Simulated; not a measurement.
# HgI2 (Cmc2_1): a series of runs

One crystal, HgI2, is run at these levels: PBEsol; tasks: single point, band structure.

Program: an electronic-structure code. These are calculated values, not measurements. Logs are shortened: lines on timing, memory, paths and dates and some standing lists are left out, and cuts for length are marked.

## Step 1: Starting point

The structure is orthorhombic, space group Cmc2_1 (No. 36). Conventional cell: a = 4.734 Å, b = 7.408 Å, c = 13.943 Å, α = 90.00°, β = 90.00°, γ = 90.00°. Hg (site symmetry m) has 2 I at 2.63 Å as nearest neighbours. Around I (site symmetry m) lie 1 Hg at 2.63 Å. Around I (site symmetry m) lie 1 Hg at 2.63 Å.

## Step 2: Single point, PBEsol, 38.30 Å³/atom (volume scaled by 0.94)

Input file input.yaml:

```yaml
crystal:
  lattice:
    - [2.3184844021, -3.6285338846, 0.0]
    - [2.3184844021, 3.6285338846, 0.0]
    - [0.0, 0.0, 13.6583691138]
  atoms:
    - { symbol: Hg, position: [0.3414, 0.6586, 0.5039] }
    - { symbol: Hg, position: [0.6586, 0.3414, 0.0039] }
    - { symbol: I, position: [0.5931, 0.4069, 0.3711] }
    - { symbol: I, position: [0.4069, 0.5931, 0.8711] }
    - { symbol: I, position: [0.0894, 0.9106, 0.6368] }
    - { symbol: I, position: [0.9106, 0.0894, 0.1368] }
kpoints:
  mp_grid: { grid: [7, 7, 2] }
scf:
  occupations: { method: fermi_dirac, width: 0.05 }
hamiltonian:
  xc: pbesol
  pseudopotentials: { kind: all_electron, lapw: { basis_error: 0.001 } }
output:
  forces: true
  stress: true
  eigenvalues: true
```

Potentials or basis: all-electron LAPW, scalar-relativistic.

Started as:

```
$ dft run input.yaml --threads 4 --pin off --max-ram 12288MiB --backend cpu --events-out ev --progress --plain --runs-dir out
```

Standard output:

```text
Warning: RAYON_NUM_THREADS=4 ignored (pool sized by the plan → 4); use --threads N
LAPW: plane waves up to 9.091 Å⁻¹, error target 1.0e-3 eV per atom; small_component_spin mean_spin; I in spheres of 1.272 Å, 25 of its electrons in bands, Dirac shells []; Hg in spheres of 1.302 Å, 44 of its electrons in bands, Dirac shells [] (how accurate: hamiltonian.pseudopotentials.lapw.basis_error, Limitations)
Engine: dft, x86_64-unknown-linux-gnu
Pseudopotentials: kind: all_electron
Pseudopotential: Hg, LAPW, valence charge 44, lapw/all_electron/scalar/gaussian/Hg, Koelling and Harmon's equation, gaussian nucleus
Pseudopotential: I, LAPW, valence charge 25, lapw/all_electron/scalar/gaussian/I, Koelling and Harmon's equation, gaussian nucleus
Functional definition: PBEsol
  exchange = pbesol_x
  correlation = pbesol_c
Crystal: 6 atoms, lattice volume = 229.808 Å³
Basis set: ecut = 314.9116622538837 eV, 2931 PW (Γ), exchange–correlation at level 2
Bands: 113, of which v1, the nominal top of the filled ones, is band 94 counted from 1 (93 counted from 0)
Symmetry: 4 space group operations
Space group: Cmc21 (ITA 36), of the structure as read, at distance tolerance 6.1e-5 Å
k-points: 32 of 98
Non-local potential: Hg, projectors of the file, none
Non-local potential: I, projectors of the file, none
Initial density: superposition of atomic densities (chi_scale 0.1, normalization cell, long waves kept (reshape's long-wave potential 0.37 eV rms))
Initial wavefunctions: plane waves of lowest kinetic energy (no species holds an atomic orbital)
Functional: x = pbesol(κ = 0.804, μ = 0.12345679012345678), c = pbesol(β = 0.046)
iter 1 solved again at ethr=1.17e-3 eV; its pass at ethr=1.00e-1 eV (dr2=2.20e0 eV) is discarded
SCF iter   1: F=—  HF=-1841616.363686 eV  |F-HF|=—  |Δ(HF+E_count)|=         —  Δρ=1.82e-2  dr2=2.20e0  ethr=1.17e-3  ⟨swp⟩=2.0  Hψ=22405  notcnv=0
preconditioner: auto → Resta (q_TF=auto, 2.638 Å⁻¹)  ε∞=3.2  [insulator: Δε(μ)=2.373 eV  Ē_g=11.980 eV  σ=0.050 eV  W_gap=1.00  n_scr=64 (ndim 8)  ℏωp=17.7 eV  f_vac=0.299  D(μ)=0.00/eV (n_scr^D=0)  ε∞_Penn≈3.2]
SCF iter   2: F=—  HF=-1841615.593001 eV  |F-HF|=—  |Δ(HF+E_count)|=   7.71e-1  Δρ=7.85e-3  dr2=2.59e-1  ethr=1.17e-3  ⟨swp⟩=3.0  Hψ=10910  notcnv=0
SCF iter   3: F=—  HF=-1841615.523090 eV  |F-HF|=—  |Δ(HF+E_count)|=   6.99e-2  Δρ=4.81e-3  dr2=1.08e-1  ethr=1.38e-4  ⟨swp⟩=2.0  Hψ=10009  notcnv=0
iter 4 solved again at ethr=3.14e-6 eV; its pass at ethr=5.75e-5 eV (dr2=5.90e-3 eV) is discarded
SCF iter   4: F=—  HF=-1841615.496361 eV  |F-HF|=—  |Δ(HF+E_count)|=         —  Δρ=1.32e-3  dr2=5.88e-3  ethr=3.14e-6  ⟨swp⟩=2.0  Hψ=17951  notcnv=0
the basis was enlarged: its passes take 934.6 KiB over the memory plan, 4 of 4 planned eigensolver slots
SCF iter   5: F=—  HF=-1841615.494902 eV  |F-HF|=—  |Δ(HF+E_count)|=   1.46e-3  Δρ=3.92e-4  dr2=5.39e-4  ethr=3.13e-6  ⟨swp⟩=2.0  Hψ=9984  notcnv=0
SCF iter   6: F=—  HF=-1841615.495161 eV  |F-HF|=—  |Δ(HF+E_count)|=   2.59e-4  Δρ=1.35e-4  dr2=7.04e-5  ethr=2.87e-7  ⟨swp⟩=3.0  Hψ=10307  notcnv=0
SCF iter   7: F=—  HF=-1841615.495228 eV  |F-HF|=—  |Δ(HF+E_count)|=   6.72e-5  Δρ=4.17e-5  dr2=8.42e-6  ethr=3.74e-8  ⟨swp⟩=3.0  Hψ=10374  notcnv=0
SCF iter   8: F=—  HF=-1841615.495228 eV  |F-HF|=—  |Δ(HF+E_count)|=   5.19e-7  Δρ=1.75e-5  dr2=1.36e-6  ethr=4.48e-9  ⟨swp⟩=3.0  Hψ=10334  notcnv=0
SCF iter   9: F=-1841615.495230 eV  HF=-1841615.495230 eV  |F-HF|=1.21e-7  |Δ(HF+E_count)|=   2.21e-6  Δρ=4.71e-6  dr2=6.68e-8  ethr=7.26e-10  ⟨swp⟩=3.0  Hψ=10534  notcnv=0
SCF 1 converged in 9 iterations: F = -1841615.495230 eV  dr2 = 6.68e-8
SCF converged after 9 iterations
Free energy (F): -1841615.495230 eV
Harris-Foulkes:  -1841615.495230 eV  (|F-HF|=1.21e-7)
Internal energy: -1841615.495230 eV  (E = F + TS)
E sigma→0 (E₀):  -1841615.495230 eV
Fermi energy:    8.624722 eV
--- Per-component energies (eV) ---
  E_band       = -15558.512024
  E_kinetic    = 2040389.878477
  E_xc         = -39412.529385
  E_electrostatic = -3842592.844322  (all electrons and nuclei)
  E_smearing   = -0.000000  (= −TS)
  E_closure    = 0.000000  (closes the sum)
  E_atoms      = -1841605.926247  (free atoms, spherical and without spin; not in F)
  Σ components = -1841615.495230   (vs F -1841615.495230, Δ=0.00e0)
  Basis errors (estimates in eV, not in F): energy 5.4e-4 per atom: plane waves 5.0e-4 (2.9e-4 summed), levels above the bands 4.3e-77, relativity 1.3e-8, radial functions 4.3e-5, core shells 1.8e-7; eigenvalues (radial functions only) 2.1e-6; not estimated: angular momenta, meshes, grids; target (lapw.basis_error) 1.0e-3; muffin-tin radii I 1.272 Å, Hg 1.302 Å
--- Forces (eV/Å), atoms counted from 1 ---
  atom   1  Hg     0.00000000     0.01156290     0.00761920
  atom   2  Hg     0.00000000    -0.01156290     0.00761920
  atom   3  I     -0.00000000    -0.45062704    -0.45652635
  atom   4  I     -0.00000000     0.45062704    -0.45652635
  atom   5  I      0.00000000     0.40228014     0.44889860
  atom   6  I      0.00000000    -0.40228014     0.44889860
  max |Σ_I F_I| component: 1.71e-5 eV/Å
--- Stress (GPa, compression-positive) ---
        0.445002      -0.000000       0.000000
       -0.000000       2.744501      -0.000000
        0.000000      -0.000000       2.320428
  P = ⅓ Tr σ = 1.8366 GPa (18.366 kbar)
--- Band table (eV; the first three rows and the last of 32) ---
  k-point 0: bands = ["-336.6169", "-336.6169", "-336.6131", "-336.6131", "-336.5637", "-336.5637", "-336.5610", "-336.5610", "-336.5587", "-336.5587", "-166.4148", "-166.4148", "-166.4016", "-166.4016", "-113.6003", "-113.6003", "-113.5903", "-113.5903", "-113.4256", "-113.4256", "-113.4135", "-113.4135", "-113.4072", "-113.4072", "-113.4023", "-113.4023", "-106.5458", "-106.5458", "-84.5341", "-84.5341", "-84.5339", "-84.5339", "-84.4988", "-84.4988", "-84.4958", "-84.4958", "-84.4883", "-84.4883", "-84.4855", "-84.4855", "-84.4854", "-84.4854", "-55.0987", "-55.0987", "-54.8877", "-54.8877", "-54.8782", "-54.8782", "-36.5079", "-36.5078", "-36.4968", "-36.4967", "-36.4511", "-36.4511", "-36.4406", "-36.4406", "-36.4362", "-36.4362", "-36.4320", "-36.4320", "-36.2917", "-36.2917", "-36.2909", "-36.2909", "-36.2760", "-36.2760", "-36.2753", "-36.2753", "-4.9176", "-4.7069", "-4.3171", "-4.0239", "0.7609", "0.8970", "1.2494", "1.2793", "1.3123", "1.3136", "1.7633", "1.7636", "1.8507", "1.8524", "3.4581", "3.9750", "5.2759", "6.1931", "6.9384", "7.1193", "7.2021", "7.3141", "7.3319", "7.3890", "7.4701", "7.4970", "9.8936", "11.1320", "11.5299", "11.7201", "12.7839", "12.8447", "14.5391", "15.1064", "15.1295", "15.7587", "16.0572", "16.4776", "16.4975", "16.5382", "16.7264", "16.7537", "16.9126", "16.9348", "17.3259"]
  k-point 1: bands = ["-336.6169", "-336.6169", "-336.6131", "-336.6131", "-336.5637", "-336.5637", "-336.5610", "-336.5610", "-336.5587", "-336.5587", "-166.4148", "-166.4148", "-166.4016", "-166.4016", "-113.6003", "-113.6003", "-113.5903", "-113.5903", "-113.4256", "-113.4256", "-113.4135", "-113.4135", "-113.4072", "-113.4072", "-113.4023", "-113.4023", "-106.5458", "-106.5458", "-84.5341", "-84.5341", "-84.5339", "-84.5339", "-84.4988", "-84.4988", "-84.4958", "-84.4958", "-84.4883", "-84.4883", "-84.4855", "-84.4855", "-84.4854", "-84.4854", "-55.0987", "-55.0987", "-54.8877", "-54.8877", "-54.8782", "-54.8782", "-36.5079", "-36.5079", "-36.4967", "-36.4967", "-36.4511", "-36.4511", "-36.4406", "-36.4406", "-36.4362", "-36.4362", "-36.4320", "-36.4320", "-36.2917", "-36.2917", "-36.2909", "-36.2909", "-36.2760", "-36.2760", "-36.2753", "-36.2753", "-4.8343", "-4.8343", "-4.1491", "-4.1491", "0.8330", "0.8330", "1.2621", "1.2621", "1.3130", "1.3130", "1.7635", "1.7635", "1.8515", "1.8515", "3.6544", "3.6544", "5.8359", "5.8359", "6.9730", "6.9730", "7.1528", "7.1528", "7.3594", "7.3594", "7.5620", "7.5620", "10.5102", "10.5102", "11.6424", "11.6424", "12.8151", "12.8151", "14.8786", "14.8786", "15.4064", "15.4064", "16.1211", "16.1211", "16.3567", "16.3567", "16.8487", "16.8487", "17.1169", "17.1169", "17.6329"]
  k-point 2: bands = ["-336.6169", "-336.6169", "-336.6131", "-336.6131", "-336.5637", "-336.5637", "-336.5610", "-336.5610", "-336.5587", "-336.5587", "-166.4148", "-166.4148", "-166.4016", "-166.4016", "-113.6003", "-113.6003", "-113.5903", "-113.5903", "-113.4256", "-113.4256", "-113.4135", "-113.4135", "-113.4072", "-113.4072", "-113.4023", "-113.4023", "-106.5458", "-106.5458", "-84.5341", "-84.5341", "-84.5339", "-84.5339", "-84.4988", "-84.4988", "-84.4958", "-84.4958", "-84.4883", "-84.4883", "-84.4855", "-84.4855", "-84.4854", "-84.4854", "-55.0987", "-55.0987", "-54.8877", "-54.8877", "-54.8783", "-54.8783", "-36.5079", "-36.5078", "-36.4968", "-36.4967", "-36.4510", "-36.4510", "-36.4405", "-36.4405", "-36.4362", "-36.4362", "-36.4320", "-36.4319", "-36.2917", "-36.2917", "-36.2909", "-36.2909", "-36.2760", "-36.2760", "-36.2753", "-36.2752", "-4.8533", "-4.6549", "-4.2852", "-4.0151", "0.7841", "0.9218", "1.2658", "1.2865", "1.3253", "1.3303", "1.7617", "1.7650", "1.8557", "1.8569", "3.5094", "3.8802", "5.2559", "6.0512", "6.6194", "6.6725", "6.8759", "7.0800", "7.1048", "7.2915", "7.3304", "7.5122", "10.2370", "10.9985", "11.9643", "12.1499", "12.7189", "12.8311", "14.5130", "14.7950", "15.0225", "15.5808", "15.9531", "16.0951", "16.1651", "16.5174", "16.6504", "16.8268", "17.0316", "17.3939", "17.6890"]
  k-point 31: bands = ["-336.6169", "-336.6169", "-336.6131", "-336.6131", "-336.5637", "-336.5637", "-336.5610", "-336.5610", "-336.5587", "-336.5587", "-166.4148", "-166.4148", "-166.4016", "-166.4016", "-113.6003", "-113.6003", "-113.5903", "-113.5903", "-113.4256", "-113.4256", "-113.4135", "-113.4135", "-113.4072", "-113.4072", "-113.4023", "-113.4023", "-106.5458", "-106.5458", "-84.5341", "-84.5341", "-84.5339", "-84.5339", "-84.4988", "-84.4988", "-84.4958", "-84.4958", "-84.4883", "-84.4883", "-84.4855", "-84.4855", "-84.4854", "-84.4854", "-55.0989", "-55.0989", "-54.8878", "-54.8878", "-54.8784", "-54.8784", "-36.5080", "-36.5080", "-36.4968", "-36.4968", "-36.4508", "-36.4508", "-36.4403", "-36.4403", "-36.4359", "-36.4359", "-36.4317", "-36.4317", "-36.2915", "-36.2915", "-36.2910", "-36.2910", "-36.2758", "-36.2758", "-36.2754", "-36.2754", "-4.3396", "-4.3396", "-4.0660", "-4.0660", "1.0354", "1.0354", "1.3956", "1.3956", "1.4112", "1.4112", "1.7755", "1.7755", "1.8419", "1.8419", "3.4191", "3.4191", "4.6539", "4.6539", "5.6266", "5.6266", "5.9852", "5.9852", "7.0670", "7.0670", "7.0751", "7.0751", "9.9199", "9.9199", "12.2461", "12.2461", "13.3777", "13.3777", "13.5482", "13.5482", "15.3231", "15.3231", "16.1903", "16.1903", "17.0373", "17.0373", "17.5708", "17.5708", "17.8303", "17.8303", "19.4693"]
```

It took 86 s on 4 threads of Intel Xeon Platinum 8375C at 2.90GHz (Ice Lake), shared host; peak memory 1.7 GiB.

What came out:

| Quantity | Value |
| --- | --- |
| Free energy | -1841615.4952 eV |
| Pressure | 1.8 GPa |
| Largest force | 0.641 eV/Å |
| Band gap on the k mesh | 2.08 eV, indirect (least direct gap 2.29 eV) |

Caveat: spin-orbit coupling is left out, which moves the levels of the heavy elements; an odd mesh through Γ misses points on the zone boundary, where band edges often lie; this functional lacks dispersion, which binds the layers, so the pressure and a relaxed spacing across them are unreliable.

## Step 3: Single point, PBEsol, 39.12 Å³/atom (volume scaled by 0.96)

Changes to input.yaml since step 2:

```diff
@@ -2,5 +2,5 @@
   lattice:
-    - [2.3184844021, -3.6285338846, 0.0]
-    - [2.3184844021, 3.6285338846, 0.0]
-    - [0.0, 0.0, 13.6583691138]
+    - [2.334812295, -3.6540877821, 0.0]
+    - [2.334812295, 3.6540877821, 0.0]
+    - [0.0, 0.0, 13.754557981]
   atoms:
```

Potentials or basis: all-electron LAPW, scalar-relativistic.

Started as:

```
$ dft run input.yaml --threads 4 --pin off --max-ram 12288MiB --backend cpu --events-out ev --progress --plain --runs-dir out
```

Wall time 94 s (4 threads of Intel Xeon Platinum 8375C at 2.90GHz (Ice Lake), shared host); peak memory 1.7 GiB.

It converged, with:

```yaml
Free_energy: -1841615.5395 eV
Pressure: 1.1 GPa
Largest_force: 0.435 eV/Å
Band_gap_on_the_k_mesh: 2.07 eV, indirect (least direct gap 2.27 eV)
```

Caveat: spin-orbit coupling is left out, which moves the levels of the heavy elements; an odd mesh through Γ misses points on the zone boundary, where band edges often lie; this functional lacks dispersion, which binds the layers, so the pressure and a relaxed spacing across them are unreliable.

## Step 4: Single point, PBEsol, 39.93 Å³/atom (volume scaled by 0.98)

Changes to input.yaml since step 3:

```diff
@@ -2,5 +2,5 @@
   lattice:
-    - [2.334812295, -3.6540877821, 0.0]
-    - [2.334812295, 3.6540877821, 0.0]
-    - [0.0, 0.0, 13.754557981]
+    - [2.3509149576, -3.6792891838, 0.0]
+    - [2.3509149576, 3.6792891838, 0.0]
+    - [0.0, 0.0, 13.8494199992]
   atoms:
```

Started as:

```
$ dft run input.yaml --threads 4 --pin off --max-ram 12288MiB --backend cpu --events-out ev --progress --plain --runs-dir out
```

Wall time 94 s (4 threads of Intel Xeon Platinum 8375C at 2.90GHz (Ice Lake), shared host); peak memory 1.7 GiB.

The run converged. Its results:

* Free energy: -1841615.5621 eV
* Pressure: 0.4 GPa
* Largest force: 0.250 eV/Å
* Band gap on the k mesh: 2.06 eV, indirect (least direct gap 2.25 eV)

Caveat: spin-orbit coupling is left out, which moves the levels of the heavy elements; an odd mesh through Γ misses points on the zone boundary, where band edges often lie; this functional lacks dispersion, which binds the layers, so the pressure and a relaxed spacing across them are unreliable.

## Step 5: Single point, PBEsol, 40.75 Å³/atom

Changes to input.yaml since step 4:

```diff
@@ -2,5 +2,5 @@
   lattice:
-    - [2.3509149576, -3.6792891838, 0.0]
-    - [2.3509149576, 3.6792891838, 0.0]
-    - [0.0, 0.0, 13.8494199992]
+    - [2.3668, -3.70415, 0.0]
+    - [2.3668, 3.70415, 0.0]
+    - [0.0, 0.0, 13.943]
   atoms:
```

Started as:

```
$ dft run input.yaml --threads 4 --pin off --max-ram 12288MiB --backend cpu --events-out ev --progress --plain --runs-dir out
```

Wall time 93 s (4 threads of Intel Xeon Platinum 8375C at 2.90GHz (Ice Lake), shared host); peak memory 1.7 GiB.

The run converged. Its results:

- Free energy: -1841615.5658 eV
- Pressure: -0.2 GPa
- Largest force: 0.099 eV/Å
- Band gap on the k mesh: 2.04 eV, indirect (least direct gap 2.21 eV)

Caveat: spin-orbit coupling is left out, which moves the levels of the heavy elements; an odd mesh through Γ misses points on the zone boundary, where band edges often lie; this functional lacks dispersion, which binds the layers, so the pressure and a relaxed spacing across them are unreliable.

## Step 6: Single point, PBEsol, 41.56 Å³/atom (volume scaled by 1.02)

Changes to input.yaml since step 5:

```diff
@@ -2,5 +2,5 @@
   lattice:
-    - [2.3668, -3.70415, 0.0]
-    - [2.3668, 3.70415, 0.0]
-    - [0.0, 0.0, 13.943]
+    - [2.382474629, -3.7286815096, 0.0]
+    - [2.382474629, 3.7286815096, 0.0]
+    - [0.0, 0.0, 14.0353404394]
   atoms:
```

Potentials or basis: all-electron LAPW, scalar-relativistic.

Started as:

```
$ dft run input.yaml --threads 4 --pin off --max-ram 12288MiB --backend cpu --events-out ev --progress --plain --runs-dir out
```

It took 94 s on 4 threads of Intel Xeon Platinum 8375C at 2.90GHz (Ice Lake), shared host; peak memory 1.7 GiB.

It converged, with:

```
Free energy            : -1841615.5526 eV
Pressure               : -0.7 GPa
Largest force          : 0.133 eV/Å
Band gap on the k mesh : 2.02 eV, indirect (least direct gap 2.15 eV)
```

Caveat: spin-orbit coupling is left out, which moves the levels of the heavy elements; an odd mesh through Γ misses points on the zone boundary, where band edges often lie; this functional lacks dispersion, which binds the layers, so the pressure and a relaxed spacing across them are unreliable.

## Step 7: Single point, PBEsol, 42.38 Å³/atom (volume scaled by 1.04)

Changes to input.yaml since step 6:

```diff
@@ -2,5 +2,5 @@
   lattice:
-    - [2.382474629, -3.7286815096, 0.0]
-    - [2.382474629, 3.7286815096, 0.0]
-    - [0.0, 0.0, 14.0353404394]
+    - [2.397945677, -3.7528944057, 0.0]
+    - [2.397945677, 3.7528944057, 0.0]
+    - [0.0, 0.0, 14.1264815675]
   atoms:
```

Started as:

```
$ dft run input.yaml --threads 4 --pin off --max-ram 12288MiB --backend cpu --events-out ev --progress --plain --runs-dir out
```

It took 99 s on 4 threads of Intel Xeon Platinum 8375C at 2.90GHz (Ice Lake), shared host; peak memory 1.7 GiB.

The run converged. Its results:

```
Free energy            : -1841615.5246 eV
Pressure               : -1.1 GPa
Largest force          : 0.275 eV/Å
Band gap on the k mesh : 2.00 eV, indirect (least direct gap 2.09 eV)
```

Caveat: spin-orbit coupling is left out, which moves the levels of the heavy elements; an odd mesh through Γ misses points on the zone boundary, where band edges often lie; this functional lacks dispersion, which binds the layers, so the pressure and a relaxed spacing across them are unreliable.

## Step 8: Single point, PBEsol, 43.19 Å³/atom (volume scaled by 1.06)

Changes to input.yaml since step 7:

```diff
@@ -2,5 +2,5 @@
   lattice:
-    - [2.397945677, -3.7528944057, 0.0]
-    - [2.397945677, 3.7528944057, 0.0]
-    - [0.0, 0.0, 14.1264815675]
+    - [2.4132196281, -3.7767988362, 0.0]
+    - [2.4132196281, 3.7767988362, 0.0]
+    - [0.0, 0.0, 14.216461583]
   atoms:
```

Started as:

```
$ dft run input.yaml --threads 4 --pin off --max-ram 12288MiB --backend cpu --events-out ev --progress --plain --runs-dir out
```

Wall time 98 s (4 threads of Intel Xeon Platinum 8375C at 2.90GHz (Ice Lake), shared host); peak memory 1.7 GiB.

It converged, with:

```
Free energy            : -1841615.4837 eV
Pressure               : -1.5 GPa
Largest force          : 0.407 eV/Å
Band gap on the k mesh : 1.98 eV, indirect (least direct gap 2.04 eV)
```

Caveat: spin-orbit coupling is left out, which moves the levels of the heavy elements; an odd mesh through Γ misses points on the zone boundary, where band edges often lie; this functional lacks dispersion, which binds the layers, so the pressure and a relaxed spacing across them are unreliable.

(Continued in part 2 of 2.)
